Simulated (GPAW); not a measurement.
Runs of GPAW 26.7.0 on C. Symmetry: P6_3/mmc, No. 194, hexagonal system. Conventional cell: a = 2.522 Å, b = 2.522 Å, c = 8.237 Å, α = 90.00°, β = 90.00°, γ = 120.00°. C (site symmetry 3m) has 4 C at 1.54 Å as nearest neighbours. C (site symmetry 3m) has 4 C at 1.54 Å as nearest neighbours. This is a hexagonal form of diamond, not graphite.

```tsv
task	level	potentials or basis	cell	cutoff (eV)	optimizer	fmax	max steps	grid spacing	gap on the mesh (eV)	pressure (GPa)	V0 of scaled cells (Å³/atom)	relaxed volume (Å³/atom)	B0 (GPa)	largest force (eV/Å)
single point	TB-mBJ	GPAW PAW data sets for LDA (gpaw-data 1.2.1), pw	as given	800	-	-	-	-	5.22	-	-	-	-	-
relaxation of cell and atoms	PBEint	PAW data sets generated in the run's folder for this functional, pw	relaxed	800	BFGS	0.02 eV/Å	100	-	4.39	0.1	-	5.65	-	0.01
equation of state	PBE	PAW data sets generated in the run's folder for this functional, pw	as given	800	-	-	-	-	-	-	5.71	-	434	-
relaxation of cell and atoms	rSCAN+D3(BJ)	GPAW PAW data sets (gpaw-data 1.2.1), pw	relaxed	800	LBFGS	0.02 eV/Å	60	-	4.86	0.2	-	(a)	-	0.01
equation of state	PBE	GPAW PAW data sets (gpaw-data 1.2.1), fd	as given	-	-	-	-	0.16 Å	-	-	(b)	-	443	-
```

Alike in all rows: no spin polarisation; k mesh 7 × 7 × 2; smearing fermi-dirac 0.05 eV; the mesh is coarse, so values aren't converged.

Question: Estimate the missing entries.

Answer: (a) 5.57; (b) 5.69.

Caveats: some runs use coarse meshes; an odd mesh through Γ misses points on the zone boundary, where band edges often lie (some runs); the PAW data sets were made with another functional, which shifts forces and pressure a little (some runs); the real-space grid changes only in steps as the cell moves (some runs); the cell was scaled at fixed shape and fractional positions, which overstates the stiffness of a crystal with free parameters, most of all of layers and chains (some runs); a model potential gives levels but no total energy (some runs); the real-space grid adds noise to forces (some runs).

Not every run made on this cell is shown here.

Wall time of the runs with 8 atoms in the input: TB-mBJ single point, 75 s; PBEint cell relaxation, 3 min; PBE equation of state (2 runs), 2.4 to 5 min each; rSCAN+D3(BJ) cell relaxation, 11 min. They ran on one thread of various Arm Neoverse and Intel Xeon processors. This isn't a like-for-like benchmark. The hosts were shared, so the times are rough.
